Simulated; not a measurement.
**ThGa₂**

The computed numbers are results of PBE, scalar-relativistic (no spin polarisation) in a plane-wave PAW code at 420 eV, 10×10×10 k-mesh, Gaussian smearing of 0.05 eV. The datasets are the program's generated set soft_2.

```
CELL_PARAMETERS angstrom
-2.13570 2.13570 7.37264
2.13570 -2.13570 7.37264
2.13570 2.13570 -7.37264
ATOMIC_POSITIONS crystal
Th 0.00000 0.00000 0.00000
Th 0.75000 0.25000 0.50000
Ga 0.41673 0.41673 0.00000
Ga 0.16673 0.66673 0.50000
Ga 0.33327 0.83327 0.50000
Ga 0.58327 0.58327 0.00000
```

The chain of runs began from a cell as deposited in COD, expanded in volume.

The run above is the reference. The same cell was run again with other input settings; several of them aren't fit for production, so the rows show the settings' effect and aren't properties of the material.

| keys changed | outcome | ΔE (meV/atom) | P (GPa) | gap on the mesh (eV) | cell moment (μB) | largest force component (eV/Å) | SCF iterations | rough core-seconds | new warnings |
| --- | --- | --- | --- | --- | --- | --- | --- | --- | --- |
| none (reference) | converged | 0.0 | 0.0 | metal | – | 0.002 | – | – | – |
| kpoints.mp_grid.grid: [10, 10, 10] → [7, 7, 7] | converged | -0.4 | 0.0 | metal | – | 0.006 | 7 | 16 | – |
| scf.occupations.method: "gaussian" → "methfessel_paxton"; scf.occupations.width: 0.05 → 0.001; basis.ecutwfc: 420 → "700 eV"; hamiltonian.pseudopotentials: {"kind": "nc"} | converged | – | -0.8 | metal | – | 0.009 | 7 | 80 | cutoff below recommended |
| scf.n_extra_bands: 8; kpoints.mp_grid.shift: [0.5, 0.5, 0.5] | converged | 0.1 | 0.0 | metal | – | 0.002 | 7 | 40 | – |
| scf.n_extra_bands: 32 | converged | 0.0 | 0.0 | metal | – | 0.002 | 7 | 50 | – |

ΔE is the energy with the smearing extrapolated to zero. It is left out where the change alters the Hamiltonian or the spin treatment. The varied runs start from atomic densities (corrected by the program's trained start where that serves), with the default search for lower states unless a row changes it.

Question: What happens with these changes: hamiltonian.xc: "pbe" → "pbesol"?

Answer: outcome converged, P (GPa) -3.7, gap on the mesh (eV) metal, largest force component (eV/Å) 0.000, SCF iterations 6, rough core-seconds 40.

Other pseudopotential files need their own cutoff; where it is too low, pressure and moments show the cutoff and not the files.

4 further runs (cut off, refused for memory, with changed atoms or starts, or in doubt) are left out.

Of the reference: These numbers lack spin–orbit coupling.

Hardware used for the timed runs behind this: 4 threads of Arm Neoverse V1. The hosts were shared, and the program was a development build.
